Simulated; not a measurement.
Runs of the program on TaC. It takes space group Fm-3m (No. 225, cubic). Conventional cell: a = 4.446 Å, b = 4.446 Å, c = 4.446 Å, α = 90.00°, β = 90.00°, γ = 90.00°. Around Ta (site symmetry m-3m) lie 6 C at 2.22 Å. C (site symmetry m-3m) has 6 Ta at 2.22 Å as nearest neighbours.

| task | level | cell | smearing | gap on the mesh (eV) | pressure (GPa) | relaxed volume (Å³/atom) |
| --- | --- | --- | --- | --- | --- | --- |
| single point | PBE | as given | gaussian 0.023 eV | none | 6.6 | - |
| relaxation of cell and atoms | PBE+D3(BJ) | relaxed | fermi-dirac 0.05 eV | - | 0.0 | 10.97 |
| single point | PBE | as given | gaussian 0.021 eV | none | 6.6 | - |
| relaxation of cell and atoms | PBE+D4 | relaxed | fermi-dirac 0.05 eV | - | 0.0 | (a) |
| single point | PBE | as given | gaussian 0.017 eV | none | 6.6 | - |
| single point | PBE | as given | gaussian 0.027 eV | none | 6.6 | - |
| single point | PBE | as given | gaussian 0.013 eV | none | 6.6 | - |
| single point | PBE | as given | gaussian 0.028 eV | none | 6.6 | - |

Alike in all rows: potentials or basis built-in PAW; no spin polarisation; k mesh 10 × 10 × 10; cutoff (eV) 420.

Q: Estimate the missing entries.

A: (a) 11.06.

Caveats: the plane-wave basis is chosen anew once the cell has moved, so the energies of steps on either side of that aren't comparable (some runs).

A k mesh can miss the band edges, and the runs leave out spin-orbit coupling on Ta.

A gap of «none» marks a metal or a gap under the smearing width.

Wall time of the runs with 2 atoms in the input: PBE single point (6 runs), 0.4 to 0.57 s each; PBE+D3(BJ) cell relaxation, 1.6 s; PBE+D4 cell relaxation, 2.2 s. They ran on 2 threads of Intel Xeon 6975P-C (Granite Rapids). The times give a sense of scale, and aren't a controlled comparison. The hosts were shared with other jobs. The program was a development build.
